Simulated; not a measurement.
input.yaml

```yaml
crystal:
  lattice:
    - [2.2881200888, -6.4512708423, 0.0]
    - [2.2881200888, 6.4512708423, 0.0]
    - [0.0, 0.0, 5.2394626348]
  atoms:
    - { symbol: Tl, position: [0.6078532921, 0.3921467079, 0.25] }
    - { symbol: Tl, position: [0.3921467079, 0.6078532921, 0.75] }
    - { symbol: I, position: [0.8655257575, 0.1344742425, 0.25] }
    - { symbol: I, position: [0.1344742425, 0.8655257575, 0.75] }
basis:
  ecutwfc: 420
kpoints:
  mp_grid: { grid: [6, 6, 6] }
  band_path: { path: [VBM, CBM], npoints: 2 }
hamiltonian:
  xc: pbe
  dispersion: d3bj
scf:
  occupations: { method: gaussian, width: 0.02 }
output:
  forces: false
  stress: false
  eigenvalues: true
magnetization:
  noncollinear: true
  spin_orbit: true
checkpoint:
  read: start.run
  write: ck
  compress: false
  write_wavefunctions: false
  write_every: 100000
```

Run as
```bash
dft run input.yaml --threads 1 --pin off --max-ram 2560MiB --backend cpu --events-out ev --progress --plain --runs-dir out
```

All numbers below come from DFT PBE+D3(BJ), spin-orbit coupling, plane waves, PAW.

Part of what the program printed, abridged (final results; tables in files aren't shown):

```
SCF 1 converged in 2 iterations: F = -37995.356206 eV  dr2 = 8.73e-9
SCF converged after 2 iterations
Magnetization: |M| = 0.0000 μB, M = (+0.0000, +0.0000, +0.0000) μB
Absolute magnetization: 0.0000 μB (∫|m|)
  site 0: m = (+0.0000, +0.0000, +0.0000) μB, |m| = 0.0000 μB  (R = 1.37 Å)
  site 1: m = (+0.0000, +0.0000, +0.0000) μB, |m| = 0.0000 μB  (R = 1.37 Å)
  site 2: m = (+0.0000, +0.0000, +0.0000) μB, |m| = 0.0000 μB  (R = 1.37 Å)
  site 3: m = (+0.0000, +0.0000, +0.0000) μB, |m| = 0.0000 μB  (R = 1.37 Å)
Free energy (F): -37995.356206 eV
Harris-Foulkes:  -37995.356206 eV  (|F-HF|=1.82e-8)
Internal energy: -37995.356206 eV  (E = F + TS)
E sigma→0 (E₀):  -37995.356206 eV
Fermi energy:    6.576485 eV
--- Per-component energies (eV) ---
  E_band       = -816.935457
  E_kinetic    = 1041.975568
  E_local      = -5987.788264  (includes V_loc(G=0)·N_el)
  E_nonlocal   = 453.453384
  E_hartree    = 2794.536088
  E_xc         = -718.313950
  E_vxc        = -542.003588  (∫ρ·V_xc dr)
  E_paw        = -30036.206447  (= ΣΔE_a)
  E_vpaw       = -1371.646991  (= ΣTr[D̂ρ^β])
  E_aug_tail   = 0.000055  (compensation charges beyond the density's cutoff)
  E_ewald      = -5541.835001
  E_disp       = -1.177639  (pairwise vdW)
  E_smearing   =  0.000000  (= −TS)
--- Band table (eV; the first three rows and the last of 52) ---
  k-point 0: bands = ["-39.1386", "-39.1386", "-39.1385", "-39.1385", "-39.1320", "-39.1320", "-39.1320", "-39.1320", "-37.4272", "-37.4272", "-37.4271", "-37.4271", "-37.4241", "-37.4241", "-37.4239", "-37.4239", "-37.4186", "-37.4186", "-37.4185", "-37.4185", "-6.1091", "-6.1091", "-5.9798", "-5.9798", "-5.7177", "-5.7177", "-5.7061", "-5.7061", "-5.7001", "-5.7001", "-5.3679", "-5.3679", "-3.5635", "-3.5635", "-3.5406", "-3.5406", "-3.5229", "-3.5229", "-3.4881", "-3.4881", "-3.4875", "-3.4875", "-3.4016", "-3.4016", "1.3406", "1.3406", "1.7607", "1.7607", "2.7337", "2.7337", "3.2982", "3.2982", "3.9013", "3.9013", "4.5534", "4.5534", "4.8402", "4.8402", "5.1331", "5.1331", "9.8299", "9.8 ...
  k-point 1: bands = ["-39.1386", "-39.1386", "-39.1385", "-39.1385", "-39.1320", "-39.1320", "-39.1320", "-39.1320", "-37.4272", "-37.4272", "-37.4271", "-37.4271", "-37.4241", "-37.4241", "-37.4240", "-37.4240", "-37.4186", "-37.4186", "-37.4185", "-37.4185", "-6.0635", "-6.0635", "-5.9636", "-5.9636", "-5.7161", "-5.7161", "-5.7063", "-5.7063", "-5.7003", "-5.7003", "-5.3943", "-5.3943", "-3.5621", "-3.5621", "-3.5405", "-3.5405", "-3.5238", "-3.5238", "-3.4954", "-3.4954", "-3.4866", "-3.4866", "-3.4179", "-3.4179", "1.1673", "1.1673", "1.3406", "1.3406", "2.8357", "2.8357", "3.7531", "3.7531", "4.0730", "4.0730", "4.6692", "4.6692", "5.0021", "5.0021", "5.1104", "5.1104", "9.3114", "9.3 ...
  k-point 2: bands = ["-39.1385", "-39.1385", "-39.1385", "-39.1385", "-39.1320", "-39.1320", "-39.1320", "-39.1320", "-37.4272", "-37.4272", "-37.4271", "-37.4271", "-37.4241", "-37.4241", "-37.4240", "-37.4240", "-37.4186", "-37.4186", "-37.4185", "-37.4185", "-5.9648", "-5.9648", "-5.9275", "-5.9275", "-5.7074", "-5.7074", "-5.7059", "-5.7059", "-5.6883", "-5.6883", "-5.4758", "-5.4758", "-3.5575", "-3.5575", "-3.5386", "-3.5386", "-3.5274", "-3.5274", "-3.5058", "-3.5058", "-3.4882", "-3.4882", "-3.4552", "-3.4552", "0.8420", "0.8420", "0.8539", "0.8539", "3.1123", "3.1123", "3.8805", "3.8805", "4.5713", "4.5713", "4.8458", "4.8458", "5.2863", "5.2863", "5.5121", "5.5121", "8.5554", "8.5 ...
  k-point 51: bands = ["-39.1385", "-39.1385", "-39.1385", "-39.1385", "-39.1320", "-39.1320", "-39.1320", "-39.1320", "-37.4271", "-37.4271", "-37.4271", "-37.4271", "-37.4240", "-37.4240", "-37.4240", "-37.4240", "-37.4186", "-37.4186", "-37.4186", "-37.4186", "-5.8389", "-5.8389", "-5.8389", "-5.8389", "-5.6996", "-5.6996", "-5.6996", "-5.6996", "-5.6512", "-5.6512", "-5.6512", "-5.6512", "-3.5517", "-3.5517", "-3.5517", "-3.5517", "-3.5203", "-3.5203", "-3.5203", "-3.5203", "-3.4990", "-3.4990", "-3.4990", "-3.4990", "0.2826", "0.2826", "0.2826", "0.2826", "4.3683", "4.3683", "4.3683", "4.3683", "5.1853", "5.1853", "5.1853", "5.1853", "5.7240", "5.7240", "5.7240", "5.7240", "7.7491", "7. ...
```

The run converged.

The run took 7.5 min on 1 thread of Intel(R) Xeon(R) Platinum 8488C (Sapphire Rapids) (shared host), peak memory 1.1 GiB.

The run starts from the saved density of an earlier one, so iterations and time are fewer than from atoms.